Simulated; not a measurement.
Does relaxation matter for the field gradients of PbS with Se replacing S?

Start: a supercell of PbS (space group Cmcm) built from a computed structure from the Materials Project (it need not be an observed phase), with all atoms left at the host's positions.

Space group Amm2 (No. 38); a = 8.5586, b = 12.4797, c = 11.9826 Å.

| site | Wyckoff | site symmetry | x | y | z |
| --- | --- | --- | --- | --- | --- |
| Pb1 | 2b | mm2 | 0.5000 | 0.5000 | 0.7028 |
| Pb2 | 2a | mm2 | 0.0000 | 0.5000 | 0.7028 |
| Pb3 | 4e | m.. | 0.5000 | 0.6667 | 0.2028 |
| Pb4 | 4d | m.. | 0.0000 | 0.6667 | 0.2028 |
| Pb7 | 4c | .m. | 0.7500 | 0.5000 | 0.9639 |
| Pb9 | 8f | 1 | 0.7500 | 0.6667 | 0.4639 |
| Se | 2b | mm2 | 0.5000 | 0.5000 | 0.4785 |
| S14 | 2a | mm2 | 0.0000 | 0.5000 | 0.4785 |
| S15 | 4e | m.. | 0.5000 | 0.6667 | 0.9785 |
| S16 | 4d | m.. | 0.0000 | 0.6667 | 0.9785 |
| S19 | 4c | .m. | 0.7500 | 0.5000 | 0.1881 |
| S21 | 8f | 1 | 0.7500 | 0.6667 | 0.6881 |

One atom of each set is listed; the run and its k-mesh use a cell of 24 atoms with edges of 8.65, 11.98, 8.56 Å.

Level of theory: DFT, PBE, plane waves and PAW, scalar-relativistic, 420 eV cutoff, Γ-centred 3×3×2 k-points, Fermi–Dirac smearing 0.01 eV.

The largest force at the start is 0.86 eV/Å. Relaxing the ions at fixed cell moves them by 0.151 Å at most (atom 13, Se) and 0.045 Å rms. End positions:

Pb1 (0.5000, 0.5000, 0.7027)
Pb2 (0.0000, 0.5000, 0.7028)
Pb3 (0.5000, 0.6668, 0.2033)
Pb4 (0.0000, 0.6654, 0.2047)
Pb7 (0.7480, 0.5000, 0.9644)
Pb9 (0.7550, 0.6703, 0.4638)
Se (0.5000, 0.5000, 0.4660)
S14 (0.0000, 0.5000, 0.4767)
S15 (0.5000, 0.6666, 0.9768)
S16 (0.0000, 0.6635, 0.9788)
S19 (0.7492, 0.5000, 0.1902)
S21 (0.7508, 0.6671, 0.6900)

```
site  moved (Å)                  first shell before                   first shell after  V_zz before (10²¹ V/m²)  η before
 Pb1      0.001       1 Se at 2.69 Å, 4 S at 2.99 Å       1 Se at 2.84 Å, 4 S at 3.00 Å                    -31.6      0.06
 Pb3      0.007                  5 S at 2.69–2.99 Å                  5 S at 2.71–2.99 Å                    -23.2      0.08
 Pb4      0.028                  5 S at 2.69–2.99 Å                  5 S at 2.71–2.99 Å                    -23.1      0.09
 Pb7      0.018                  5 S at 2.69–2.99 Å                  5 S at 2.71–2.97 Å                    -22.6      0.08
 Pb9      0.062  4 S at 2.69–2.99 Å, 1 Se at 2.99 Å  4 S at 2.71–2.99 Å, 1 Se at 3.05 Å                    -21.2      0.29
  Se      0.151                 5 Pb at 2.69–2.99 Å                 5 Pb at 2.84–3.05 Å                    -0.56      0.80
 S14      0.022                 5 Pb at 2.69–2.99 Å                 5 Pb at 2.71–2.99 Å                    -0.49      0.07
 S15      0.021                 5 Pb at 2.69–2.99 Å                 5 Pb at 2.71–2.99 Å                    -0.41      0.92
 S16      0.040                 5 Pb at 2.69–2.99 Å                 5 Pb at 2.71–2.97 Å                    -0.40      0.61
 S19      0.025                 5 Pb at 2.69–2.99 Å                 5 Pb at 2.71–2.98 Å                    -0.44      0.56
 S21      0.025                 5 Pb at 2.69–2.99 Å                 5 Pb at 2.71–3.00 Å                    -0.42      0.58
```

Problem. What are V_zz and η after the relaxation?

Solution. 

```tsv
site	V_zz after	η after	change of V_zz
Pb1	-18.63	0.11	+13.00
Pb3	-18.67	0.10	+4.57
Pb4	-19.44	0.11	+3.67
Pb7	-19.92	0.11	+2.66
Pb9	-16.96	0.42	+4.20
Se	1.57	0.16	–
S14	-0.58	0.16	–
S15	-0.53	0.71	-0.12
S16	-0.51	0.14	-0.11
S19	0.41	0.73	–
S21	-0.42	0.79	0.00
```

The largest change of V_zz along a kept axis is on Pb1, from -31.6 to -18.63. In per cent, |V_zz| changes by -41 to -12 on Pb (all sites that start above 0.5, bar those whose gradient vanishes or changes sign or whose main axis turns by over 40°). Where |V_zz| stays above 0.1 and the axes keep their order, η moves most on S16, from 0.61 to 0.14. On S15 V_xx and V_yy change places (or their axes turn by over 50°), so the two values of η hide a larger change. On Se, S14, S19 the largest principal value lies along another axis in the second run, so the two V_zz can't be compared directly. The table leaves out 1 of the 12 sites, with |V_zz| up to 22.93; their tensors move by 3.60 at most along any direction. The statements above cover all sites. The host's own positions weren't relaxed first, so part of the change far from the defect can be the host's relaxation.

The defect repeats with the cell of 24 atoms, so it feels its images: sites between two images don't show the values beside a lone defect, and zeros or small values of η there can come from the images' arrangement. Pb and S carry a gradient in the pure host already, so the values there aren't the defect's effect alone.
Before: Spin–orbit coupling is left out, which by the program's warning shifts gradients at and beside heavy atoms such as Pb by some per cent, and by up to a factor of two. The neighbours have not yet relaxed around the defect (largest force 0.86 eV/Å), so a real crystal will differ.
After: The relaxation keeps the site symmetry mm2 of the start, so the impurity can move only along its axis; a start off the site could end lower. Spin–orbit coupling is left out, which by the program's warning shifts gradients at and beside heavy atoms such as Pb by some per cent, and by up to a factor of two.

Time and hardware: of two timed runs behind this (inputs of 24 atoms), the shorter took 1.8 min of wall time and the longer 4.4 min, on one thread of Intel Xeon Platinum 8488C (Sapphire Rapids). Launch command: `dft run input.yaml --threads 1 --pin off --max-ram 3072MiB --backend cpu --events-out ev --progress --plain --runs-dir out`. The machines were shared, and the program was a development build.
